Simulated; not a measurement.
## Straining HfB

All numbers below come from DFT PBE, scalar-relativistic, plane waves, PAW. (420 eV cutoff, 12×12×10 k-mesh, Gaussian smearing of 0.10 eV, no spin polarisation)

The relaxed crystal:

```
CELL_PARAMETERS angstrom
2.41690 2.41690 0.00000
-2.41690 2.41690 0.00000
0.00000 0.00000 4.83380
ATOMIC_POSITIONS crystal
Hf 0.50000 0.50000 0.00000
Hf 0.00000 0.00000 0.50000
B 0.00000 0.00000 0.00000
B 0.50000 0.50000 0.50000
```

Deformation: shear that moves c along a by the strain times its height over the a-b plane, the cell held and the atoms relaxed, all within the symmetry that the strain leaves. Energies are extrapolated to zero smearing. On this cell's mesh the reference holds a stress of up to 0.19 GPa.

Spin–orbit coupling is left out, which can shift energies with elements as heavy as these.

```tsv
strain (%)	ΔE (meV/atom)	a (Å)	b (Å)	c (Å)
+0.0	0.0	3.418	3.418	4.834
+1.5	0.6	3.418	3.418	4.834
+3.0	2.3	3.418	3.418	4.836
+4.5	5.2	3.418	3.418	4.839
+6.0	9.1	3.418	3.418	4.842
+9.0	20.4	3.418	3.418	4.853
```

Q: What stiffness (1/V) d²E/dε² at zero strain does a cubic fit over all points give?

A: A cubic fit gives (1/V) d²E/dε² = 60 GPa at zero strain (the shear constant for this plane and direction).

Cost: 6 of the runs behind this (PBE single point; inputs of 4 atoms) took 18 to 52 s of wall time each (median 46 s), on one thread (processor not recorded). The program was a development build.
